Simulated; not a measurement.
**What is wrong with this input? (AlNi3)**

Someone meant to compute AlNi3 with PBEsol, plane waves and PAW and wrote this input.

```yaml
crystal:
  lattice:
    - [0.0, 2.8018887551, 2.8018887551]
    - [2.8018887551, 0.0, 2.8018887551]
    - [2.8018887551, 2.8018887551, 0.0]
  atoms:
    - { symbol: Al, position: [0.5, 0.5, 0.5] }
    - { symbol: Ni, position: [0.25, 0.25, 0.25] }
    - { symbol: Ni, position: [0.0, 0.0, 0.0] }
    - { symbol: Ni, position: [0.75, 0.75, 0.75] }
basis:
  ecutwfc: 420
kpoints:
  mp_grid: { grid: [14, 14, 14] }
hamiltonian:
  xc: pbesol
scf:
  occupations: { method: gaussian, width: 0.1 }
output:
  forces: true
  stress: true
  eigenvalues: true
magnetization:
  spin_orbit: true
```

Command:

```bash
dft run input.yaml --threads 1 --pin off --max-ram 2560MiB --backend cpu --events-out ev --progress --plain --runs-dir out
```

Output, shortened:

```text
Error: inconsistent input (magnetization.spin_orbit, magnetization.noncollinear): true requires noncollinear: true — spin–orbit coupling acts on 2-spinor wavefunctions; set both flags
```

Question: What is wrong, and how is it cured?

Answer: The fault is spin-orbit coupling without non-collinear spin. The coupling acts on two-component spinors. The cure is the spin-orbit key removed, as no coupling was intended (to keep it, non-collinear spin must be switched on).

Fix:

```diff
-magnetization:
-  spin_orbit: true
```

With the mended input the run converges and gives a pressure of -0.74 GPa, no gap.

The mended run took 8.9 s on 1 thread of Intel(R) Xeon(R) Processor @ 2.70GHz, with other jobs on the host, peak memory 0.43 GiB.